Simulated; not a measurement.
The crystal of ScOF (P2_1/c), relaxed at this level, has 12.74 Å³/atom and a gap on the mesh of 4.64 eV:

```cif
data_structure
_symmetry_space_group_name_H-M 'P2_1/c'
_symmetry_Int_Tables_number 14
_cell_length_a 5.3324
_cell_length_b 4.9261
_cell_length_c 5.8187
_cell_angle_alpha 90.000
_cell_angle_beta 90.395
_cell_angle_gamma 90.000
_cell_volume 152.84
loop_
_atom_site_label
_atom_site_type_symbol
_atom_site_symmetry_multiplicity
_atom_site_Wyckoff_symbol
_atom_site_fract_x
_atom_site_fract_y
_atom_site_fract_z
_atom_site_occupancy
Sc1 Sc 4 e 0.21858 0.98312 0.83024 1
O1 O 4 e 0.08080 0.72130 0.60494 1
F1 F 4 e 0.42486 0.27240 0.61798 1
```

Cells of 12 atoms of this composition were thrown in at random at the volumes given and pushed apart as soft spheres, like charges further apart, which can already order a small cell. Each cell was relaxed without symmetry on coarser meshes and computed once more; the crystal stands on its own mesh of 4×6×4. These are results of DFT PBE, scalar-relativistic, plane waves, PAW, not measurements.

Cutoff 420 eV; k points 4×4×3 on the computed 12-atom cell (Γ-centred); Gaussian smearing, width 0.02 eV; no spin polarisation. Other cells take the settings in the table.

The relaxation ran on 2×2×2 (shifted) k points with a smearing of 0.1 eV.

Question: Where do the relaxations end?

Answer: One draw a row:

```
start V/V(crystal) E − E(crystal) (meV/atom) final V/V(crystal) gap on mesh (eV) space group at 0.1 Å  k mesh P (GPa) largest force (eV/Å) relaxation
              1.00                         18               0.924              4.30                   n/a   4×4×4      0.5                  0.03  stopped early
              1.16                         90               1.043              4.51                    Pm   4×4×3      0.0                  0.01          whole
              1.16                         39               0.960              4.59                    P1   4×4×4      0.0                  0.02          whole
```

An odd mesh misses points on the zone edge, so a gap read on it can be too wide.

Cost: 6 runs of about 9 core-minutes in all (earlier runs that led there not counted), on Intel Xeon Platinum 8375C (Ice Lake) (shared hosts).